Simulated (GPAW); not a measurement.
# FeO2 (R-3m) in GPAW: equation of state with LDA

Aim: the equation of state of FeO2 with LDA.

All numbers are computed with GPAW 26.7.0; they aren't measurements. Logs are shortened: lines on timing, memory, paths and dates and some standing lists are left out, and cuts for length are marked. The log counts tension as positive stress, the text compression.

### 1 Starting point

The structure is trigonal, space group R-3m (No. 166). The conventional cell has a = 2.992 Å, b = 2.992 Å, c = 14.763 Å, α = 90.00°, β = 90.00°, γ = 120.00°. Fe (site symmetry -3m) is surrounded by 6 O at 1.98 Å. Around O (site symmetry 3m) lie 3 Fe at 1.98 Å.

The cell comes from a database or a generator and needn't be the stable form of this composition.

### 2 Equation of state, LDA, collinear spin, ferromagnetic start

The input, run.py:

```python
from ase import Atoms
from ase.eos import EquationOfState
from ase.io import Trajectory
from ase.units import GPa
from ase.parallel import parprint
from gpaw import GPAW, PW

atoms = Atoms(['Fe', 'O', 'O'],
              cell=[[1.4958539147, 0.8636316603, 4.9211385085],
                    [-1.4958539147, 0.8636316603, 4.9211385085],
                    [0.0, -1.7272633207, 4.9211385085]],
              scaled_positions=[[0.5, 0.5, 0.5],
                                [0.232084, 0.232084, 0.232084],
                                [0.767916, 0.767916, 0.767916]],
              pbc=True)
atoms.set_initial_magnetic_moments([3.0, 0.0, 0.0])

traj = Trajectory('eos.traj', 'w')
volumes, energies = [], []
for x in [0.94, 0.96, 0.98, 1.0, 1.02, 1.04, 1.06]:
    a = atoms.copy()
    a.set_cell(atoms.cell * x**(1 / 3), scale_atoms=True)
    calc = GPAW(mode=PW(800),
                xc='LDA',
                kpts={'size': (7, 7, 7), 'gamma': True},
                occupations={'name': 'fermi-dirac', 'width': 0.05},
                nbands=21,
                convergence={'density': 1e-05, 'energy': 1e-05},
                maxiter=150,
                txt=f'eos-{x:.2f}.txt')
    a.calc = calc
    energies.append(a.get_potential_energy(force_consistent=True))
    volumes.append(a.get_volume())
    p = -a.get_stress()[:3].mean() / GPa
    calc.write(f'eos-{x:.2f}.gpw')
    traj.write(a)
    parprint(f'{x:.2f} {volumes[-1]:10.4f} A^3 {energies[-1]:14.6f} eV {p:9.3f} GPa', flush=True)

v0, e0, B = EquationOfState(volumes, energies, eos='birchmurnaghan').fit()
parprint(f'V0 = {v0:.4f} A^3, E0 = {e0:.6f} eV, B0 = {B / GPa:.2f} GPa')
```

Potentials or basis: the program's PAW data sets (release 1.2.1) made for this functional, pw.

The run is started by

```sh
> OMP_NUM_THREADS=1 mpirun -n 4 gpaw python run.py
```

The log of the run:

```text
__  _  _
 | _ |_)|_||  |
 |__||  | ||/\| - 26.7.0

Input parameters:
  mode=PW(ecut=800.0),
  convergence={'density': 1e-05, 'energy': 1e-05},
  kpts=MonkhorstPack(size=(7, 7, 7), gamma=True),
  maxiter=150,
  nbands=21,
  occupations=Occupations(name='fermi-dirac', width=0.05),
  xc=XC(name='LDA')

Diagonalizing LCAO Hamiltonian
Converting LCAO to pw mode

       O

       Fe

       O

Atoms  # Å, Bohr magnetons
|   | symbol |         x |         y |         z |    initial magnetic moments |
|---|--------|-----------|-----------|-----------|-----------------------------|
| 0 |     Fe |  0.000000 | -0.000000 |  7.231018 | ( 0.0000,  0.0000,  3.0000) |
| 1 |      O | -0.000000 | -0.000000 |  3.356407 | ( 0.0000,  0.0000,  0.0000) |
| 2 |      O | -0.000000 | -0.000000 | 11.105629 | ( 0.0000,  0.0000,  0.0000) |

Unit cell  # Å
| periodic |         x |         y |        z |  lengths |    angles |
|----------|-----------|-----------|----------|----------|-----------|
|      yes |  1.465318 |  0.846002 | 4.820679 | 5.108994 | 33.334310 |
|      yes | -1.465318 |  0.846002 | 4.820679 | 5.108994 | 33.334310 |
|      yes |  0.000000 | -1.692003 | 4.820679 | 5.108994 | 33.334310 |

Number of symmetries: 12
Symmetry operations  # r_c * U_cc + t_c -> r_c
|    | kind |            matrix            |
|----|------|------------------------------|
|  0 |  E   |  1, 0, 0,  0, 1, 0,  0, 0, 1 |
|  1 |  σ   |  1, 0, 0,  0, 0, 1,  0, 1, 0 |
|  2 |  σ   |  0, 1, 0,  1, 0, 0,  0, 0, 1 |
|  3 |  C3  |  0, 1, 0,  0, 0, 1,  1, 0, 0 |
|  4 |  C3  |  0, 0, 1,  1, 0, 0,  0, 1, 0 |
|  5 |  σ   |  0, 0, 1,  0, 1, 0,  1, 0, 0 |
|  6 |  C2  |  0, 0,-1,  0,-1, 0, -1, 0, 0 |
|  7 |  S6  |  0, 0,-1, -1, 0, 0,  0,-1, 0 |
|  8 |  S6  |  0,-1, 0,  0, 0,-1, -1, 0, 0 |
|  9 |  C2  |  0,-1, 0, -1, 0, 0,  0, 0,-1 |
| 10 |  C2  | -1, 0, 0,  0, 0,-1,  0,-1, 0 |
| 11 |  i   | -1, 0, 0,  0,-1, 0,  0, 0,-1 |

BZ-sampling:
  Number of BZ points: 343
  Number of IBZ points: 44

  Monkhorst-Pack size: [7, 7, 7]
  Monkhorst-Pack shift: [0, 0, 0]

K-points  # in reciprocal-cell coordinates
|     |                                coordinates |     weight |
|-----|--------------------------------------------|------------|
|   0 | (  0.00000000,   0.00000000,   0.00000000) | 0.00291545 |
|   1 | (  0.14285714,   0.00000000,  -0.14285714) | 0.01749271 |
|   2 | (  0.14285714,   0.00000000,   0.00000000) | 0.01749271 |
|   3 | (  0.14285714,   0.14285714,  -0.14285714) | 0.01749271 |
|   4 | (  0.14285714,   0.14285714,   0.00000000) | 0.01749271 |
|   5 | (  0.14285714,   0.14285714,   0.14285714) | 0.00583090 |
|   6 | (  0.28571429,  -0.14285714,  -0.14285714) | 0.01749271 |
|   7 | (  0.28571429,   0.00000000,  -0.28571429) | 0.01749271 |
|   8 | (  0.28571429,   0.00000000,  -0.14285714) | 0.03498542 |
|   9 | (  0.28571429,   0.00000000,   0.00000000) | 0.01749271 |
| ... |                                            |            |
|  43 | (  0.42857143,   0.42857143,   0.42857143) | 0.00583090 |

Plane wave coefficients: 1858
Cutoff: 800.0 eV

Spin-components: 2 (collinear spins)
Bands:           21
Projectors:      16
Spin-degeneracy: 1
Datatype:        complex128

Parallelization:
  kpt:    4
  domain: 1
  band:   1

Density:
  Valence electrons: 20.0
  Components: 2
  Grid points: [35 35 35]
  Charge: 0.0  # |e|

Potential:
  Grid points: [35 35 35]

species:
  Fe:
    name:    Iron
    Z:       26.0
    valence: 8
    core:    18
    charge:  0.0  # [|e|]
    compensation charges:
      type: gauss
      rc: 0.33  # [Å]
      lmax: 2
    cutoffs:
      filter: 2.06  # [Å]
      core: 2.67  # [Å]
    projectors
    | kind |    occ | energy [eV] | rcut [Å] |
    |------|--------|-------------|----------|
    |   4s |  2.000 |      -5.481 |    1.164 |
    |   4p |  0.000 |      -1.431 |    1.058 |
    |   3d |  6.000 |      -7.753 |    1.058 |
    |    s |        |      21.730 |    1.164 |
    |    p |        |      25.780 |    1.058 |
    |    d |        |      19.459 |    1.058 |

    Using partial waves for Fe as LCAO basis

  O:
    name:    Oxygen
    Z:       8.0
    valence: 6
    core:    2
    charge:  0.0  # [|e|]
    compensation charges:
      type: gauss
      rc: 0.21  # [Å]
      lmax: 2
    cutoffs:
      filter: 1.17  # [Å]
      core: 0.83  # [Å]
    projectors
    | kind |    occ | energy [eV] | rcut [Å] |
    |------|--------|-------------|----------|
    |   2s |  2.000 |     -23.752 |    0.688 |
    |   2p |  4.000 |      -9.195 |    0.598 |
    |    s |        |       3.459 |    0.688 |
    |    p |        |      18.016 |    0.598 |
    |    d |        |       0.000 |    0.619 |

    Using partial waves for O as LCAO basis

Reference energy: -38613.755507  # eV

eigensolver:
  PPCG
  Converge bands: occupied
  niter=2

density mixing:
  MSR1-Mixer
  Pratt-step length: 0.05
  Maximum mixing coefficient: 0.75
  Old densities: 10
  SVD Regularization: 0.005
  Good broyden scale: 1.0
  Trust region scale: 1.0
  Backstep threshold: 4.0
  History deletion threshold: 6.0
  Fourier metric: weight=20.0, sigma=0.015

occupation numbers:
  Fermi-Dirac:
    width: 0.0500  # eV

poisson solver:
  ecut: 6400.0  # eV

xc functional:
  name: None

convergence criteria:
- Maximum integral of absolute [dens]ity change: 1e-05 electrons / valence electron
- Maximum [total energy] change in last 3 cyles: 1e-05 eV / valence electron
- Maximum integral of absolute [eigenst]ate change: 4e-08 eV^2 / valence electron
maximum number of iterations: 150

SCF iterations
|iter     | |      energy | eigst |  dens |  magmom |
|---------|-|-------------|-------|-------|---------|
|iter:   1| |  -27.202602 | +0.11 |       |  +3.0014|
|iter:   2| |  -25.935067 | -1.53 | -0.75 |  +2.9957|
|iter:   3| |  -25.141236 | -1.24 | -0.83 |  +2.7562|
|iter:   4| |  -25.079008 | -2.16 | -1.07 |  +2.6639|
|iter:   5| |  -25.106170 | -2.32 | -1.17 |  +2.3022|
|iter:   6| |  -25.127859 | -2.90 | -1.46 |  +2.1346|
|iter:   7| |  -25.134177 | -3.54 | -1.78 |  +2.0332|
|iter:   8| |  -25.135562 | -4.51 | -2.17 |  +2.0116|
|iter:   9| |  -25.135729 | -4.73 | -2.47 |  +2.0046|
|iter:  10| |  -25.135715c| -6.21 | -3.22 |  +2.0019|
|iter:  11| |  -25.135704c| -7.08 | -3.62 |  +2.0008|
|iter:  12| |  -25.135703c| -8.06c| -4.16 |  +2.0002|
|iter:  13| |  -25.135702c| -8.01c| -4.77 |  +2.0000|
|iter:  14| |  -25.135702c| -8.59c| -5.30c|  +2.0000|

Converged in 14 steps
Energy contributions relative to reference atoms: (reference = -38613.755507)

Energy contributions:
  Kinetic:           0.779096
  Coulomb:          -5.734473
  Zero:              0.601196
  External:          0.000000
  Xc:              -20.765495
  Entropy:          -0.032053
  Spinorbit:         0.000000
  ----------------------------
  Free energy:     -25.151729
  Extrapolated:    -25.135702

dipole moment: (0.000000, 0.000000, -0.000069)  # |e|*Ang

Total magnetic moment: (0.000000, 0.000000, 1.999971)

Local magnetic moments
|        x |        y |        z |
|----------|----------|----------|
| 0.000000 | 0.000000 | 1.818121 |  # Fe   0
| 0.000000 | 0.000000 | 0.040469 |  # O    1
| 0.000000 | 0.000000 | 0.040469 |  # O    2

Fermi level: 2.784
Eigenvalues  # (at kpt = [0.000, 0.000, 0.000])
| band index |      eig [eV] | occ [0-1] |      eig [eV] | occ [0-1] |
|------------|---------------|-----------|---------------|-----------|
|          0 |       -16.485 |     1.000 |       -16.348 |     1.000 |
|        ... |               |           |               |           |
|          3 |        -3.091 |     1.000 |        -2.409 |     1.000 |
|          4 |        -3.091 |     1.000 |        -2.409 |     1.000 |
|          5 |         0.349 |     1.000 |         1.191 |     1.000 |
|          6 |         0.355 |     1.000 |         1.191 |     1.000 |
|          7 |         1.097 |     1.000 |         1.502 |     1.000 |
|          8 |         1.097 |     1.000 |         2.209 |     1.000 |
|          9 |         1.328 |     1.000 |         2.210 |     1.000 |
|         10 |         2.152 |     1.000 |         3.758 |     0.000 |
|         11 |         4.681 |     0.000 |         5.638 |     0.000 |
|         12 |         4.681 |     0.000 |         5.638 |     0.000 |
|         13 |         8.905 |     0.000 |         9.101 |     0.000 |
|         14 |         9.642 |     0.000 |        11.189 |     0.000 |
|         15 |         9.643 |     0.000 |        11.189 |     0.000 |
|         16 |         9.925 |     0.000 |        11.488 |     0.000 |
|         17 |        12.383 |     0.000 |        12.643 |     0.000 |
|        ... |               |           |               |           |
|         20 |        20.758 |     0.000 |        21.144 |     0.000 |

No gap
No difference between direct/indirect transitions

Stress tensor  # eV/Ang^3
|         x |        y |         z |
|-----------|----------|-----------|
|  0.172638 | 0.000000 | -0.000000 |
|  0.000000 | 0.172638 |  0.000000 |
| -0.000000 | 0.000000 |  0.081532 |

# Writing to eos-0.94.gpw (mode='')
```

stdout:

```text
<dir> UserWarning: The angles between your unit-cell vectors are 33.3, 33.3 and 33.3 degrees.  Results may be wrong!  Please Niggli-reduce your unit-cell so that the angles are closer to 90 degrees:

  from ase.build import niggli_reduce
  niggli_reduce(atoms)

  warnings.warn(
<dir> UserWarning: The angles between your unit-cell vectors are 33.3, 33.3 and 33.3 degrees.  Results may be wrong!  Please Niggli-reduce your unit-cell so that the angles are closer to 90 degrees:

  from ase.build import niggli_reduce
  niggli_reduce(atoms)
[... 13 lines left out ...]
  warnings.warn(
0.94    35.8560 A^3     -25.151729 eV   -22.794 GPa
0.96    36.6189 A^3     -25.039426 eV   -25.097 GPa
0.98    37.3818 A^3     -24.916795 eV   -27.084 GPa
1.00    38.1447 A^3     -24.785484 eV   -28.788 GPa
1.02    38.9076 A^3     -24.646660 eV   -30.241 GPa
1.04    39.6705 A^3     -24.501286 eV   -31.477 GPa
1.06    40.4334 A^3     -24.350595 eV   -32.514 GPa
<dir> UserWarning: The minimum volume of your fit is not in your volumes.  You may not have a minimum in your dataset!
  warnings.warn(
<dir> UserWarning: The minimum volume of your fit is not in your volumes.  You may not have a minimum in your dataset!
  warnings.warn(
<dir> UserWarning: The minimum volume of your fit is not in your volumes.  You may not have a minimum in your dataset!
  warnings.warn(
<dir> UserWarning: The minimum volume of your fit is not in your volumes.  You may not have a minimum in your dataset!
  warnings.warn(
V0 = 31.4491 A^3, E0 = -25.501946 eV, B0 = 234.77 GPa
```

eos-0.96.txt:

```text
SCF iterations
|iter     | |      energy | eigst |  dens |  magmom |
|---------|-|-------------|-------|-------|---------|
|iter:   1| |  -27.125786 | +0.08 |       |  +3.0014|
|iter:   2| |  -25.801493 | -1.54 | -0.73 |  +3.0096|
|iter:   3| |  -25.036330 | -1.23 | -0.85 |  +2.8271|
|iter:   4| |  -24.957956 | -2.15 | -1.04 |  +2.7353|
[... 58 lines left out ...]
|        ... |               |           |               |           |
|         20 |        20.331 |     0.000 |        20.720 |     0.000 |

No gap
No difference between direct/indirect transitions

Stress tensor  # eV/Ang^3
|         x |         y |         z |
|-----------|-----------|-----------|
|  0.189115 | -0.000000 | -0.000000 |
| -0.000000 |  0.189115 |  0.000000 |
| -0.000000 |  0.000000 |  0.091701 |

# Writing to eos-0.96.gpw (mode='')
```

Wall time 5.9 min (4 MPI ranks of Arm Neoverse V2, shared host); peak memory 0.48 GiB.

What came out:

```yaml
Equilibrium_volume: outside the volumes run
```

Energy against volume, from the lowest point:
```csv
volume (Å³/atom),energy (meV/atom)
11.952,0.00
12.206,37.43
12.461,78.31
12.715,122.08
12.969,168.36
13.224,216.81
13.478,267.04
```

Caveat: the program warned that so skewed a cell can give wrong results.
